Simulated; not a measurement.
Cell and atoms are relaxed with the symmetry kept. Start:

```cif
data_structure
_symmetry_space_group_name_H-M 'P6/mmm'
_symmetry_Int_Tables_number 191
_cell_length_a 5.8537
_cell_length_b 5.8537
_cell_length_c 4.6078
_cell_angle_alpha 90.000
_cell_angle_beta 90.000
_cell_angle_gamma 120.000
_cell_volume 136.74
loop_
_atom_site_label
_atom_site_type_symbol
_atom_site_symmetry_multiplicity
_atom_site_Wyckoff_symbol
_atom_site_fract_x
_atom_site_fract_y
_atom_site_fract_z
_atom_site_occupancy
Ba1 Ba 1 a 0.00000 0.00000 0.00000 1
Au1 Au 2 c 0.33333 0.66667 0.00000 1
Au2 Au 3 g 0.50000 0.00000 0.50000 1
```

Level of theory: DFT PBE+D3(BJ), scalar-relativistic, plane waves, PAW.

Cutoff 420 eV; k points 9×9×8 on the computed 6-atom cell (Γ-centred); Gaussian smearing, width 0.10 eV; no spin polarisation.

Task: What does it relax to?

Result: The volume decreases by 1.01 Å³/atom to 21.78 Å³/atom, and the energy falls by 12.2 meV/atom. Final structure:
```yaml
crystal:
  lattice:
    - [5.72201, 0.00000, 0.00000]
    - [-2.86101, 4.95541, 0.00000]
    - [0.00000, 0.00000, 4.60845]
  atoms:
    - { symbol: Ba, position: [0.00000, 0.00000, 0.00000] }
    - { symbol: Au, position: [0.33333, 0.66667, 0.00000] }
    - { symbol: Au, position: [0.66667, 0.33333, 0.00000] }
    - { symbol: Au, position: [0.50000, 0.00000, 0.50000] }
    - { symbol: Au, position: [0.50000, 0.50000, 0.50000] }
    - { symbol: Au, position: [0.00000, 0.50000, 0.50000] }
```

Course of the relaxation (steps run on the plane waves of an earlier cell, and the basis is chosen afresh near the end, so energy and pressure can step there; trial steps that raised the energy were taken back; energies are free energies):

```csv
step,E − E_final (meV/atom),P (GPa),V (Å³/atom)
1,12.2,-3.64,22.79
2,13.4,4.82,20.89
3,0.6,-0.58,21.96
4,0.0,0.17,21.77
5,-0.2,0.04,21.77
6,-0.3,0.00,21.78
7,0.0,0.00,21.78
```

Spin–orbit coupling is left out, which can shift energies with elements as heavy as these.

Cost: 1 run of about 2.2 core-minutes, on Intel Xeon Platinum 8488C (Sapphire Rapids) (shared hosts).